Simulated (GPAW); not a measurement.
Runs of GPAW 26.7.0 on BN. The structure is cubic, space group F-43m (No. 216). Conventional cell: a = 3.626 Å, b = 3.626 Å, c = 3.626 Å, α = 90.00°, β = 90.00°, γ = 90.00°. N (site symmetry -43m) is surrounded by 4 B at 1.57 Å. B (site symmetry -43m) is surrounded by 4 N at 1.57 Å. The cell is a database's computed one.

```csv
task,level,potentials or basis,cell,k mesh,cutoff (eV),smearing,maxiter,optimizer,fmax,max steps,convergence,gap on the mesh (eV),pressure (GPa),V0 of scaled cells (Å³/atom),relaxed volume (Å³/atom),B0 (GPa)
relaxation of cell and atoms,PBEsol+D4,"PAW data sets generated in the run's folder for this functional, pw",relaxed,13 × 13 × 13,800,fermi-dirac 0.05 eV,150,BFGS,0.02 eV/Å,60,density=1e-05 forces=0.0001,4.39,0.2,-,5.79,-
equation of state,PBEsol,"PAW data sets generated in the run's folder for this functional, pw",as given,13 × 13 × 13,800,fermi-dirac 0.05 eV,150,-,-,-,-,-,-,5.86,-,386
relaxation of cell and atoms,PBEsol+D3,"PAW data sets generated in the run's folder for this functional, pw",relaxed,13 × 13 × 13,800,fermi-dirac 0.05 eV,150,BFGS,0.02 eV/Å,60,density=1e-05 forces=0.0001,4.38,0.1,-,(b),-
single point,PBEsol,"PAW data sets generated in the run's folder for this functional, pw",as given,13 × 13 × 13,800,fermi-dirac 0.05 eV,150,-,-,-,-,4.35,-7.5,-,-,-
relaxation of cell and atoms,PBEsol+D3(BJ),"PAW data sets generated in the run's folder for this functional, pw",relaxed,13 × 13 × 13,800,fermi-dirac 0.05 eV,150,BFGS,0.02 eV/Å,60,density=1e-05 forces=0.0001,4.39,0.2,-,5.78,-
relaxation of cell and atoms,PBEsol+D3(BJ)+ATM,"PAW data sets generated in the run's folder for this functional, pw",relaxed,13 × 13 × 13,800,fermi-dirac 0.05 eV,150,BFGS,0.02 eV/Å,60,density=1e-05 forces=0.0001,4.39,0.2,-,5.79,-
equation of state,LDA,"the program's PAW data sets (release 1.2.1) made for this functional, pw",as given,13 × 13 × 13,800,fermi-dirac 0.05 eV,150,-,-,-,-,-,-,5.74,-,(a)
single point,PBEsol,"PAW data sets generated in the run's folder for this functional, pw","atoms moved at random, drawn with an rms of 0.05 Å",13 × 13 × 13,800,fermi-dirac 0.05 eV,150,-,-,-,-,3.72,-5.3,-,-,-
relaxation of cell and atoms,PBEsol,"PAW data sets generated in the run's folder for this functional, pw",relaxed,13 × 13 × 13,800,fermi-dirac 0.05 eV,150,BFGS,0.02 eV/Å,60,density=1e-05 forces=0.0001,4.38,0.1,-,(c),-
single point,LDA,"the program's PAW data sets (release 1.2.1) made for this functional, pw",as given,10 × 10 × 10,600,fermi-dirac 0.05 eV,120,-,-,-,default,4.33,-27.3,-,-,-
dielectric tensor,LDA,"the program's PAW data sets (release 1.2.1) made for this functional, pw",as given,10 × 10 × 10,600,fermi-dirac 0.001 eV,150,-,-,-,-,4.33,-,-,-,-
```

Alike in all rows: no spin polarisation.

Estimate the missing entries.

(a) 403; (b) 5.80; (c) 5.84.

Caveats: an odd mesh through Γ misses points on the zone boundary, where band edges often lie (some runs); the real-space grid changes only in steps as the cell moves (some runs); the cutoff is short for stress and forces, so pressures can be off by a GPa or more (some runs); so large a pressure means that the cell lies far from this level's equilibrium, or that cutoff or potentials fall short (some runs); the long-wavelength limit can be off by a per cent or two (some runs).

Timing: 11 timed runs behind this (inputs of 2 atoms) took 5.5 s to 4.4 min of wall time each (median 1.7 min), on one thread of various Arm Neoverse and Intel Xeon processors. Of these: LDA single point, 5.5 s; PBEsol single point (2 runs), 9.4 to 91 s each; PBEsol equation of state, 58 s; PBEsol cell relaxation, 1.7 min; PBEsol+D3 cell relaxation, 1.7 min; PBEsol+D4 cell relaxation, 4.4 min. Each time covers all that its run computed. The hosts were shared with other jobs, which can slow a run.
